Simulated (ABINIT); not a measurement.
# TiS (P-6m2) in ABINIT: further runs

One crystal, TiS, is run at these levels: PBE; tasks: single point.

Everything below comes from runs of ABINIT 10.8.3 (patched build). Logs are shortened: lines on timing, memory, paths and dates and some standing lists are left out, and cuts for length are marked. The log counts tension as positive stress, the text compression.

**1. Starting point**

Symmetry: P-6m2, No. 187, hexagonal system. Conventional cell: a = 3.267 Å, b = 3.267 Å, c = 3.217 Å, α = 90.00°, β = 90.00°, γ = 120.00°. Around Ti (site symmetry -6m2) lie 6 S at 2.48 Å. S (site symmetry -6m2) is surrounded by 6 Ti at 2.48 Å.

The cell comes from a database or a generator and needn't be the stable form of this composition.

**2. Single point, PBE**

Contents of run.abi:

```
# Pseudopotentials
pp_dirpath "./"
pseudos "Ti.upf, S.upf"

# Structure
acell 3*1.0 Angstrom
rprim
     3.2671707815     0.0000000000     0.0000000000
    -1.6335853908     2.8294528953     0.0000000000
     0.0000000000     0.0000000000     3.2170621100
ntypat 2
znucl 22 16
natom 2
typat 1 2
xcart
     1.6335853909     0.9431509650     0.0000000000
     0.0000000000     0.0000000000     1.6085310550 Angstrom

# Plane-wave basis
ecut 42.0

# k points
kptopt 1
ngkpt 9 9 8
nshiftk 1
shiftk 0.0 0.0 0.0

# Exchange and correlation
ixc 11

# Bands and occupations
nband 13
occopt 3
tsmear 0.05 eV

# SCF cycle
nstep 100
tolvrs 1.0e-10

# Output
iomode 3
prtwf 0
prtden 0
prteig 0
prtebands 0
```

Potentials or basis: PseudoDojo NC SR PBE v0.5 standard.

The run is started by

```
$ abinit run.abi > log 2>&1
```

run.abo:

```text
.Version 10.8.3 of ABINIT
 Symmetries : space group P-6 m 2 (#187); Bravais hP (primitive hexag.)
================================================================================
 Values of the parameters that define the memory need of the present run
     intxc =       0    ionmov =       0      iscf =       7    lmnmax =       6
     lnmax =       6     mgfft =      40  mpssoang =       3    mqgrid =    3001
     natom =       2  nloc_mem =       1    nspden =       1   nspinor =       1
    nsppol =       1      nsym =      12    n1xccc =    2501    ntypat =       2
    occopt =       3   xclevel =       2
       mpw =        2640          nfft =       57600          nkpt =          60
================================================================================
================================================================================

--------------------------------------------------------------------------------
------------- Echo of variables that govern the present computation ------------
--------------------------------------------------------------------------------
 -outvars: echo values of preprocessed input variables --------
            acell      1.8897261259E+00  1.8897261259E+00  1.8897261259E+00 Bohr
              amu      4.78800000E+01  3.20660000E+01
             ecut      4.20000000E+01 Hartree
                       outvar_i_n : Printing only first  50 k-points.
              ixc          11
                       outvar_i_n : Printing only first  50 k-points.
         kptrlatt        9    0    0      0    9    0      0    0    8
          kptrlen      4.86349305E+01
            natom           2
            nband          13
            ngfft          40      40      36
             nkpt          60
            nstep         100
             nsym          12
           ntypat           2
                       prtocc : prtvol=0, do not print more k-points.
           occopt           3
           prtden           0
        prtebands           0
           prteig           0
            prtwf           0
            rprim      3.2671707815E+00  0.0000000000E+00  0.0000000000E+00
                      -1.6335853908E+00  2.8294528953E+00  0.0000000000E+00
                       0.0000000000E+00  0.0000000000E+00  3.2170621100E+00
          spgroup         187
           tolvrs      1.00000000E-10
           tsmear      1.83746611E-03 Hartree
            typat      1  2
                       outvars : Printing only first  50 k-points.
           xangst      1.6335853909E+00  9.4315096500E-01  0.0000000000E+00
                       1.6666663946E-10 -9.9999853196E-11  1.6085310550E+00
            xcart      3.0870289921E+00  1.7822970192E+00  0.0000000000E+00
                       3.1495430290E-10 -1.8897233517E-10  3.0396831590E+00
             xred      6.6666666670E-01  3.3333333330E-01  0.0000000000E+00
                       3.3341292690E-11 -3.5342469692E-11  5.0000000000E-01
            znucl       22.00000   16.00000

================================================================================

 chkinp: Checking input parameters for consistency.

================================================================================
== DATASET  1 ==================================================================

--- !DatasetInfo
iteration_state: {dtset: 1, }
dimensions: {natom: 2, nkpt: 60, mband: 13, nsppol: 1, nspinor: 1, nspden: 1, mpw: 2640, }
cutoff_energies: {ecut:  42.0, pawecutdg:  -1.0, }
electrons: {nelect:   1.80000000E+01, charge:   0.00000000E+00, occopt:   3.00000000E+00, tsmear:   1.83746611E-03, }
meta: {optdriver: 0, ionmov: 0, optcell: 0, iscf: 7, paral_kgb: 0, }
...

 Exchange-correlation functional for the present dataset will be:
  GGA: Perdew-Burke-Ernzerhof functional - ixc=11
  J.P.Perdew, K.Burke, M.Ernzerhof, PRL 77, 3865 (1996)

 Real(R)+Recip(G) space primitive vectors, cartesian coordinates (Bohr,Bohr^-1):
 R(1)=  6.1740580  0.0000000  0.0000000  G(1)=  0.1619680  0.0935123  0.0000000
 R(2)= -3.0870290  5.3468911  0.0000000  G(2)=  0.0000000  0.1870246  0.0000000
 R(3)=  0.0000000  0.0000000  6.0793663  G(3)=  0.0000000  0.0000000  0.1644908
 Unit cell volume ucvol=  2.0069213E+02 bohr^3
 Angles (23,13,12)=  9.00000000E+01  9.00000000E+01  1.20000000E+02 degrees

 getcut: wavevector=  0.0000  0.0000  0.0000  ngfft=  40  40  36
         ecut(hartree)=     42.000   => boxcut(ratio)=   2.02981

--- Pseudopotential description ------------------------------------------------
- pspini: atom type   1  psp file is ./Ti.upf
12 -101130 2 -1 1586                          pspcod,pspxc,lmax,lloc,mmax
     nproj     2     2     2

- pspini: atom type   2  psp file is ./S.upf
12 -101130 2 -1 1148                          pspcod,pspxc,lmax,lloc,mmax
     nproj     2     2     2

   4.27018252E+02                                ecore*ucvol(ha*bohr**3)
--------------------------------------------------------------------------------

================================================================================

--- !BeginCycle
iteration_state: {dtset: 1, }
solver: {iscf: 7, nstep: 100, nline: 4, wfoptalg: 0, }
tolerances: {tolvrs: 1.00E-10, }
...

     iter   Etot(hartree)      deltaE(h)  residm     vres2
 ETOT  1  -70.347766186618    -7.035E+01 1.433E-01 2.352E+02
 ETOT  2  -70.271084690932     7.668E-02 2.045E-01 1.150E+03
 ETOT  3  -70.466232161934    -1.951E-01 2.959E-02 1.226E+01
 ETOT  4  -70.468419681654    -2.188E-03 1.664E-02 8.042E-02
 ETOT  5  -70.468445335390    -2.565E-05 5.165E-03 1.108E-02
 ETOT  6  -70.468447533177    -2.198E-06 2.889E-03 2.006E-03
 ETOT  7  -70.468447891228    -3.581E-07 1.488E-03 1.882E-05
 ETOT  8  -70.468447897527    -6.298E-09 8.780E-04 3.753E-06
 ETOT  9  -70.468447898598    -1.072E-09 5.093E-04 3.971E-09
 ETOT 10  -70.468447898651    -5.308E-11 5.928E-04 6.485E-09
 ETOT 11  -70.468447898659    -8.001E-12 6.579E-04 7.820E-12

 At SCF step   11       vres2   =  7.82E-12 < tolvrs=  1.00E-10 =>converged.

 Cartesian components of stress tensor (hartree/bohr^3)
  sigma(1 1)= -8.30958786E-06  sigma(3 2)=  0.00000000E+00
  sigma(2 2)= -8.30958800E-06  sigma(3 1)=  0.00000000E+00
  sigma(3 3)= -1.25687100E-06  sigma(2 1)=  1.87200971E-13

--- !ResultsGS
iteration_state: {dtset: 1, }
comment   : Summary of ground state results
lattice_vectors:
- [  6.1740580,   0.0000000,   0.0000000, ]
- [ -3.0870290,   5.3468911,   0.0000000, ]
- [  0.0000000,   0.0000000,   6.0793663, ]
lattice_lengths: [   6.17406,    6.17406,    6.07937, ]
lattice_angles: [ 90.000,  90.000, 120.000, ] # degrees, (23, 13, 12)
lattice_volume:   2.0069213E+02
convergence: {deltae: -8.001E-12, res2:  7.820E-12, residm:  6.579E-04, diffor: null, }
etotal    :  -7.04684479E+01
entropy   :   0.00000000E+00
fermie    :   3.82245428E-01
cartesian_stress_tensor: # hartree/bohr^3
- [ -8.30958786E-06,   1.87200971E-13,   0.00000000E+00, ]
- [  1.87200971E-13,  -8.30958800E-06,   0.00000000E+00, ]
- [  0.00000000E+00,   0.00000000E+00,  -1.25687100E-06, ]
pressure_GPa:   1.7531E-01
xred      :
- [  6.6667E-01,   3.3333E-01,   0.0000E+00, Ti]
- [  3.3341E-11,  -3.5342E-11,   5.0000E-01,  S]
cartesian_forces: # hartree/bohr
- [ -5.23346926E-28,   3.02154489E-28,  -0.00000000E+00, ]
- [  5.23346926E-28,  -3.02154489E-28,  -0.00000000E+00, ]
force_length_stats: {min:   6.04308977E-28, max:   6.04308977E-28, mean:   6.04308977E-28, }
...

 Integrated electronic density in atomic spheres:
 ------------------------------------------------
 Atom  Sphere_radius  Integrated_density
    1        2.00000          9.54554243
    2        2.00000          4.01940979
================================================================================

 ----iterations are completed or convergence reached----

 Mean square residual over all n,k,spin=   20.212E-07; max=  65.790E-05
 reduced coordinates (array xred) for    2 atoms
       0.666666666700      0.333333333298      0.000000000000
       0.000000000033     -0.000000000035      0.500000000000
 rms dE/dt=  5.1278E-27; max dE/dt=  8.6165E-27; dE/dt below (all hartree)
    1      -0.000000000000      0.000000000000      0.000000000000
    2      -0.000000000000      0.000000000000      0.000000000000

 cartesian coordinates (angstrom) at end:
    1      1.63358539090000     0.94315096500000     0.00000000000000
    2      0.00000000016667    -0.00000000010000     1.60853105500000

 cartesian forces (hartree/bohr) at end:
    1     -0.00000000000000     0.00000000000000    -0.00000000000000
    2      0.00000000000000    -0.00000000000000    -0.00000000000000
 frms,max,avg= 3.4889795E-28 5.2334693E-28   0.000E+00  0.000E+00  0.000E+00 h/b

 cartesian forces (eV/Angstrom) at end:
    1     -0.00000000000000     0.00000000000000    -0.00000000000000
    2      0.00000000000000    -0.00000000000000    -0.00000000000000
 frms,max,avg= 1.7941054E-26 2.6911581E-26   0.000E+00  0.000E+00  0.000E+00 e/A
 length scales=  1.889726125908  1.889726125908  1.889726125908 bohr
              =  1.000000000000  1.000000000000  1.000000000000 angstroms
 Fermi (or HOMO) energy (hartree) =   0.38225   Average Vxc (hartree)=  -0.43544
 Eigenvalues (hartree) for nkpt=  60  k points:
 kpt#   1, nband= 13, wtk=  0.00154, kpt=  0.0000  0.0000  0.0000 (reduced coord)
  -1.72183   -0.85170   -0.84540   -0.84540   -0.19725    0.26598    0.26598    0.28105
   0.30390    0.43011    0.43011    0.47810    0.47812
      occupation numbers for kpt#   1
   2.00000    2.00000    2.00000    2.00000    2.00000    2.00000    2.00000    2.00000
   2.00000    0.00000    0.00000    0.00000    0.00000
 prteigrs : prtvol=0 or 1, do not print more k-points.

--- !EnergyTerms
iteration_state     : {dtset: 1, }
comment             : Components of total free energy in Hartree
kinetic             :  2.75440891977184E+01
hartree             :  1.39303270086929E+01
xc                  : -1.19659105485856E+01
Ewald energy        : -5.26993812529906E+01
psp_core            :  2.12772788690616E+00
local_psp           : -5.14423830408315E+01
non_local_psp       :  2.03718393269619E+00
internal            : -7.04683468163941E+01
'-kT*entropy'       : -1.01082265195767E-04
total_energy        : -7.04684478986593E+01
total_energy_eV     : -1.91754415392521E+03
band_energy         : -6.91669564056605E+00
...

 Cartesian components of stress tensor (hartree/bohr^3)
  sigma(1 1)= -8.30958786E-06  sigma(3 2)=  0.00000000E+00
  sigma(2 2)= -8.30958800E-06  sigma(3 1)=  0.00000000E+00
  sigma(3 3)= -1.25687100E-06  sigma(2 1)=  1.87200971E-13

-Cartesian components of stress tensor (GPa)         [Pressure=  1.7531E-01 GPa]
- sigma(1 1)= -2.44476515E-01  sigma(3 2)=  0.00000000E+00
- sigma(2 2)= -2.44476519E-01  sigma(3 1)=  0.00000000E+00
- sigma(3 3)= -3.69784215E-02  sigma(2 1)=  5.50764270E-09

== END DATASET(S) ==============================================================
================================================================================

 -outvars: echo values of variables after computation  --------
            acell      1.8897261259E+00  1.8897261259E+00  1.8897261259E+00 Bohr
           etotal     -7.0468447899E+01
            fcart     -5.2334692618E-28  3.0215448870E-28 -0.0000000000E+00
                       5.2334692618E-28 -3.0215448870E-28 -0.0000000000E+00
            rprim      3.2671707815E+00  0.0000000000E+00  0.0000000000E+00
                      -1.6335853908E+00  2.8294528953E+00  0.0000000000E+00
                       0.0000000000E+00  0.0000000000E+00  3.2170621100E+00
           strten     -8.3095878587E-06 -8.3095879990E-06 -1.2568710008E-06
                       0.0000000000E+00  0.0000000000E+00  1.8720097054E-13
           xangst      1.6335853909E+00  9.4315096500E-01  0.0000000000E+00
                       1.6666663946E-10 -9.9999853196E-11  1.6085310550E+00
             xred      6.6666666670E-01  3.3333333330E-01  0.0000000000E+00
                       3.3341292690E-11 -3.5342469692E-11  5.0000000000E-01
 Calculation completed.
```

Run time: 1.8 min. Hardware: 1 thread of Arm Neoverse N1, shared host; peak memory 0.1 GiB.

What came out:

```
Free energy                                           : -1917.5442 eV
Pressure                                              : 0.2 GPa
Band gap on the k mesh                                : none (metal or under the smearing width)
Valence electrons inside the program's atomic spheres : Ti 9.55; S 4.02
```

**3. Single point, PBE**

run.abi is that of step 2.

Potentials or basis: PseudoDojo NC SR PBE v0.5 stringent.

The run is started by

```
$ abinit run.abi > log 2>&1
```

Run time: 1.8 min. Hardware: 1 thread of Arm Neoverse N1, shared host; peak memory 0.1 GiB.

It converged, with:

```yaml
Free_energy: -1917.5442 eV
Pressure: 0.2 GPa
Band_gap_on_the_k_mesh: none (metal or under the smearing width)
Valence_electrons_inside_the_program's_atomic_spheres: Ti 9.55; S 4.02
```

Stress tensor (GPa, compression positive):
```
0.24 0.00 0.00
0.00 0.24 0.00
0.00 0.00 0.04
```

Levels at points of the mesh, in eV from the Fermi level:
```csv
k point,band 6,band 7,band 8,band 9,band 10,band 11,band 12,band 13
"(0.00, 0.00, 0.00)",-3.16,-3.16,-2.75,-2.13,1.30,1.30,2.61,2.61
"(0.00, 0.00, 0.50)",-7.92,-2.62,-2.62,-0.05,-0.05,1.69,1.85,1.85
```

**4. Single point, PBE**

run.abi, as its differences from that of step 3:

```diff
@@ -2,3 +2,3 @@
 pp_dirpath "./"
-pseudos "Ti.upf, S.upf"
+pseudos "Ti_ONCV_PBE-1.2.upf, S_ONCV_PBE-1.2.upf"
 
@@ -19,3 +19,3 @@
 # Plane-wave basis
-ecut 42.0
+ecut 30.0
```

Potentials or basis: SG15 NC PBE v1.2.

The run is started by

```
$ abinit run.abi > log 2>&1
```

Wall time 49 s (1 thread of Arm Neoverse N1, shared host); peak memory 0.07 GiB.

It converged, with:

```yaml
Free_energy: -1851.1217 eV
Pressure: 0.5 GPa
Band_gap_on_the_k_mesh: none (metal or under the smearing width)
Valence_electrons_inside_the_program's_atomic_spheres: Ti 9.54; S 4.01
```

Levels at points of the mesh, in eV from the Fermi level:
```csv
k point,band 6,band 7,band 8,band 9,band 10,band 11,band 12,band 13
"(0.00, 0.00, 0.00)",-3.18,-3.18,-2.77,-2.14,1.29,1.29,2.60,2.60
"(0.00, 0.00, 0.50)",-7.93,-2.64,-2.64,-0.05,-0.05,1.68,1.85,1.85
```

**5. Single point, PBE**

run.abi, as its differences from that of step 4:

```diff
@@ -2,3 +2,3 @@
 pp_dirpath "./"
-pseudos "Ti_ONCV_PBE-1.2.upf, S_ONCV_PBE-1.2.upf"
+pseudos "22_Ti_12_2.0_2.8_pbe_n_v1.0.psp8, 16_S_6_1.8_1.9_pbe_n_v1.0.psp8"
```

Potentials or basis: SPMS NC PBE v1.0.

The run is started by

```
$ abinit run.abi > log 2>&1
```

It took 52 s on 1 thread of Arm Neoverse N1, shared host; peak memory 0.07 GiB.

The run converged. Its results:

| Property | Result |
| --- | --- |
| Free energy | -1898.7628 eV |
| Pressure | 0.2 GPa |
| Band gap on the k mesh | none (metal or under the smearing width) |
| Valence electrons inside the program's atomic spheres | Ti 9.54; S 4.01 |

Stress tensor (GPa, compression positive):
```
0.26 0.00 0.00
0.00 0.26 0.00
0.00 0.00 0.05
```

Levels at points of the mesh, in eV from the Fermi level:
```
           k point  band 6  band 7  band 8  band 9  band 10  band 11  band 12  band 13
(0.00, 0.00, 0.00)   -3.16   -3.16   -2.75   -2.13     1.30     1.30     2.61     3.41
(0.00, 0.00, 0.50)   -7.91   -2.62   -2.62   -0.05    -0.05     1.69     1.85     1.85
```

(Part 1 of 2 ends here.)
